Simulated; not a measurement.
# GaSb, space group P6_3mc: a dry run that shows the plan

Computed with an electronic-structure code through its Python package.

Contents of `gasb.xyz`:
```text
4
Lattice="4.32051902 0.0 0.0 -2.16025951 3.74167923 0.0 0.0 0.0 7.13296547" Properties=species:S:1:pos:R:3 pbc="T T T"
Ga    2.16025953    1.24722640    3.57135512
Ga   -0.00000002    2.49445283    0.00487239
Sb    2.16025953    1.24722640    6.23575910
Sb   -0.00000002    2.49445283    2.66927637
```

Typed at the interpreter:
```pycon
>>> from dataclasses import replace
>>> import dft as az
>>> system = az.Crystal.from_extxyz("gasb.xyz")
>>> system.resolved().tree()["lattice"]
((4.32051902, 0.0, 0.0), (-2.16025951, 3.74167923, 0.0), (0.0, 0.0, 7.13296547))
>>> base = (
...     system.calculation()
...     .functional("pbesol", dispersion="d3bj")
...     .pseudopotentials("paw")
...     .basis(550)
...     .kpoints(5, 5, 3)
...     .occupations("Fixed")
... )
>>> for repeats in [(1, 1, 1), (2, 1, 1), (2, 2, 1)]:
...     told = replace(base, crystal=system.supercell(*repeats)).session().plan(dry_run=True).describe()
...     print(repeats, "bands", told.n_bands, "plane waves", tuple(told.n_pw_range), "k-points", len(told.kweights), "grid", tuple(told.fft_dense), "symmetry operations", told.n_sym_ops)
...
(1, 1, 1) bands 34 plane waves (3364, 3398) k-points 10 grid (36, 36, 60) symmetry operations 12
(2, 1, 1) bands 68 plane waves (6744, 6774) k-points 18 grid (72, 36, 60) symmetry operations 8
(2, 2, 1) bands 135 plane waves (13502, 13527) k-points 10 grid (72, 72, 60) symmetry operations 48
```

The structure comes from a database and needn't be a stable phase.

The run behind this (4 atoms in its input) took 1.2 s on one thread of Intel Xeon 6975P-C (Granite Rapids). The host was shared, so the time is rough. The program was a development build.
